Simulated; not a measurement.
# LiRhO2: a line through a two-coordinate scan

The task here is to estimate one member of a computed series from the others.

The COD entry's cell or inner coordinates are ideal or old and differ from later refinements, so a difference from it is no clean test against experiment.

Computed with an electronic-structure code (DFT PBE, scalar-relativistic, plane waves, PAW, unless a step's input says otherwise).

1 further run of the same task is left out (set aside as unsound or not needed).

## The starting structure

Symmetry: R-3m, No. 166, trigonal system. Conventional cell: a = 3.078 Å, b = 3.078 Å, c = 14.169 Å, α = 90.00°, β = 90.00°, γ = 120.00°. Li (site symmetry -3m) has 6 O at 2.20 Å as nearest neighbours. Rh (site symmetry -3m) has 6 O at 2.08 Å as nearest neighbours. O (site symmetry 3m) is surrounded by 3 Rh at 2.08 Å and 3 Li at 2.20 Å.

As a file:

```cif
data_structure
_symmetry_space_group_name_H-M 'P 1'
_symmetry_Int_Tables_number 1
_cell_length_a 5.0464
_cell_length_b 5.0464
_cell_length_c 5.0464
_cell_angle_alpha 35.517
_cell_angle_beta 35.517
_cell_angle_gamma 35.517
_cell_volume 38.76
loop_
_atom_site_label
_atom_site_type_symbol
_atom_site_fract_x
_atom_site_fract_y
_atom_site_fract_z
_atom_site_occupancy
Li1 Li 0.50000 0.50000 0.50000 1
Rh1 Rh 0.00000 0.00000 0.00000 1
O1 O 0.25761 0.25761 0.25761 1
O2 O 0.74239 0.74239 0.74239 1
```

This cell was relaxed beforehand with the same method: volume 9.69 Å³/atom, gap on the mesh 1.39 eV.

## What is varied

The energy is mapped over two homogeneous strains (x along [1 0 0], y along [1 2 0], z along [0 0 1] of the conventional cell).

The axes are (1) strain +e along x and -e along y: 5 values from −7.0 %; (2) strain +e along z and -e/2 along x and y: 5 values from −4 to 4 %.

Nothing else is relaxed (fractional coordinates fixed). Energies count from the relaxed crystal. Points are written as (first, second).

The first run:

input.yaml reads:

```yaml
crystal:
  lattice:
    - [1.6238211039, 0.8753088607, 4.5341716728]
    - [-1.6238211039, 0.8753088607, 4.5341716728]
    - [0.0, -1.7506177217, 4.5341716727]
  atoms:
    - { symbol: Li, position: [0.5, 0.5, 0.5] }
    - { symbol: Rh, position: [0.0, 0.0, 0.0] }
    - { symbol: O, position: [0.2576090277, 0.2576090277, 0.2576090277] }
    - { symbol: O, position: [0.7423909723, 0.7423909723, 0.7423909723] }
basis:
  ecutwfc: 520.0
kpoints:
  mp_grid: { grid: [12, 12, 12] }
hamiltonian:
  xc: pbe
scf:
  occupations: { method: gaussian, width: 0.05 }
output:
  forces: true
  stress: true
  eigenvalues: true
```

The run is started by

```console
> dft run input.yaml --threads 1 --pin off --max-ram 2048MiB --backend cpu --events-out ev --progress --plain --runs-dir out
```

Among the steps run: Grid point (3.5 %, −4 %); Grid point (3.5 %, −2 %); Point (3.5 %, 0 %); The run at (3.5 %, 2 %); The run at (3.5 %, 4 %).

One of the session's tables, all rows but one given; the rest of the session is left out.

It belongs to the step «The line in numbers». 

```
strain +e along z and -e/2 along x and y (%)  energy (meV/atom)  slope (meV/atom per %)  pressure (GPa)  band gap on the k-mesh (eV)  largest force on an atom (eV/Å)
                                          −4                 27                    −4.7           −1.33                         0.97                            0.548
                                          −2                 20                    −2.2           −0.30                         1.09                            0.583
                                           0                 18                     0.2            0.80                         1.15                            0.619
                                           2                  ?                       ?               ?                            ?                                ?
                                           4                 29                     5.1            3.13                         1.15                            0.688
```

**Question.** Estimate the row for strain +e along z and -e/2 along x and y (%) = 2.

Worked estimate for «energy (meV/atom)». A straight line through the neighbours (0, 18) and (4, 29) gives 18 + (29 − 18) × (2 − 0) / (4 − 0) = 24; a parabola fitted to 3 rows on both sides gives 21.

The run gave: energy (meV/atom): 21; slope (meV/atom per %): 2.7; pressure (GPa): 1.94; band gap on the k-mesh (eV): 1.18; largest force on an atom (eV/Å): 0.654. In «energy (meV/atom)» the line misses by +3 and the parabola by +0.

Energies count from the relaxed crystal. Slopes come from the forces (and the stress, where the cell changes), not from differences of energies.

In words: The lowest point of the line is at 0 %, 18 meV/atom from the zero. Divided by the reference volume, that is a stiffness of about 200 GPa for this pattern of strain, with the ions clamped. The highest point computed, at 4 %, lies 11 meV/atom above the lowest.

Timing: 7 timed runs behind this (inputs of 4 atoms) needed 10 s to 4.2 min of wall time each (median 11 s), on one thread of Intel Xeon 6975P-C (Granite Rapids). Of these: PBE single point (5 runs), 10 to 12 s each; PBE cell relaxation, 24 s. This isn't a like-for-like benchmark. The hosts were shared, so the times are rough. The program was a development build.
